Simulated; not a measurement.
**Sr3ScB3O9: Coordination and ⁴⁵Sc quadrupole coupling**

Cell: a structure deposited in the COD, its atoms then relaxed with PBE in this cell.

Space group R-3:H (No. 148); a = 12.1350, c = 9.1840 Å, γ = 120.00°.

```
site  Wyckoff  site symmetry       x       y       z
  Sr      18f              1  0.7070  0.8038  0.6419
 Sc7       3b            -3.  0.0000  0.0000  0.5000
 Sc8       3a            -3.  0.0000  0.0000  0.0000
   B      18f              1  0.1936  0.1370  0.7667
 O15      18f              1  0.4889  0.7009  0.5277
 O21      18f              1  0.6718  0.5984  0.5189
 O27      18f              1  0.0528  0.1652  0.3807
```

One atom of each set is listed; the run and its k-mesh use a cell of 32 atoms with edges of 7.65, 7.65, 7.65 Å.

Computed with an electronic-structure code: DFT, PBE, plane waves and PAW, scalar-relativistic, 420 eV cutoff, Γ-centred 3×3×3 k-points, Fermi–Dirac smearing 0.02 eV.

Q(⁴⁵Sc) = -220.0 mb.

**Question.** Order the Sc environments from the weakest to the strongest quadrupole coupling.
A. Sc8: 6 O at 2.14 Å
B. Sc7: 6 O at 2.08 Å

**Answer.** A (5.78 MHz, η = 0.00), B (7.10 MHz, η = 0.00).

An axis of threefold or higher order runs through Sc8 and Sc7, so V_zz lies along it and η is zero. Like point charges on the first shell alone (each adding as 1/d³) would give the same order.

Cost: the run behind this (32 atoms in its input) took 41 s of wall time on 4 threads of Arm Neoverse V1. Launch command: `dft run input.yaml --threads 4 --pin off --max-ram 8192MiB --backend cpu --events-out ev --progress --plain --runs-dir out`. The host was shared, and the program was a development build.
